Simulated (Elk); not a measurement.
**Deep levels in Sc**

```
Sc
1.0
     0.00000    2.32685    2.32685
     2.32685    0.00000    2.32685
     2.32685    2.32685    0.00000
Sc
1
Direct
  0.00000 0.00000 0.00000
```

Structure from Materials Project entry mp-36 (possibly hypothetical), not relaxed further.

Spin polarisation is left out, and whether a magnetic state lies lower isn't shown here.

These are results of Elk 11.2.3 with local patches, DFT, PBE, all-electron APW+lo, Dirac cores, scalar-relativistic bands, not measurements.

Settings: a Γ-centred 12×12×12 k mesh, Fermi–Dirac smearing of 0.0544 eV, R·Kmax = 8 on the mean sphere radius, lmax = 10, no spin polarisation; no run of a second program bears this one out, and levels, gaps and moments can depend on Elk's basis and start.

Levels are Kohn–Sham eigenvalues in eV below the Fermi level. Cores are solved by the Dirac equation on point nuclei, without Breit or QED terms; the bands are scalar-relativistic. These are initial-state values: measured binding energies are usually larger (except deep s levels of the heaviest atoms), while splittings and shifts carry over better.

Sc (sphere radius 2.40 bohr, 19.08 e inside): 1s 4391.0, 2s 468.66, 2p1/2 385.69, 2p3/2 381.05

Question: What are the spin–orbit splittings of the core shells of Sc?

Answer: 2p 4.6 eV.

Shifts from these values (positive: deeper below the Fermi level) under changes of the run:

| change | Sc 1s (eV) | Sc 2p3/2 (eV) |
| --- | --- | --- |
| volume scaled by 0.96 | -0.14 | -0.15 |
| volume scaled by 0.98 | -0.07 | -0.07 |
| volume scaled by 1.02 | +0.07 | +0.07 |
| volume scaled by 1.04 | +0.13 | +0.14 |

Cost: 5 timed runs behind this took 6.7 to 19 s of wall time each (median 15 s), on one thread of Intel Xeon Platinum 8488C (Sapphire Rapids), where recorded. Some hosts were shared with other jobs.
